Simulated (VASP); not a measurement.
Results of a calculation; reference values are marked as such.
# Deformation potentials: plain input against converged settings

Plain means here: default ENCUT, PREC, EDIFF and LASPH. The error is the difference from a run with the tightest settings of the same material. Wanted: gap deformation potential per relative change of volume within 0.05 eV; valence deformation potential b within 0.03 eV.

| Material | Functional | Gap deformation potential per relative change of volume: error (eV) | Valence deformation potential b: error (eV) | Worst error over its tolerance |
|---|---|---|---|---|
| SiC (F-43m) | PBE | 0.307 | 0.132 | 6.1 |
| C (Fd-3m) | PBE | 0.182 | 0.050 | 3.6 |
| CdSe (F-43m) | PBEsol | 0.027 | 0.002 | 0.54 |
| MgO (Fm-3m) | PBE | 0.005 | 0.046 | 1.5 |
| ZnSe (F-43m) | LDA | 0.020 | 0.005 | 0.4 |
| BN (F-43m) | PBEsol | 0.328 | 0.113 | 6.6 |
| AlP (F-43m) | PBEsol | 0.188 | 0.031 | 3.8 |
| GaN (F-43m) | LDA | 0.103 | 0.036 | 2.1 |
| InP (F-43m) | PBE | 0.015 | 0.000 | 0.3 |
| GaAs (F-43m) | PBEsol | 0.017 | 0.003 | 0.34 |

6 of the 10 plain inputs miss the tolerance; the largest miss is BN (F-43m), at 6.6 times it.

Wall-clock times with 2 atoms in the input: LDA relaxation (2 runs), 18 to 62 min each; PBE relaxation (4 runs), 34 to 53 min each; PBEsol relaxation (4 runs), 21 to 85 min each. They ran on 2 MPI ranks of various AMD EPYC and Intel Xeon processors. The times give a sense of scale, and aren't a controlled comparison. The hosts were shared with other jobs, which can slow a run.
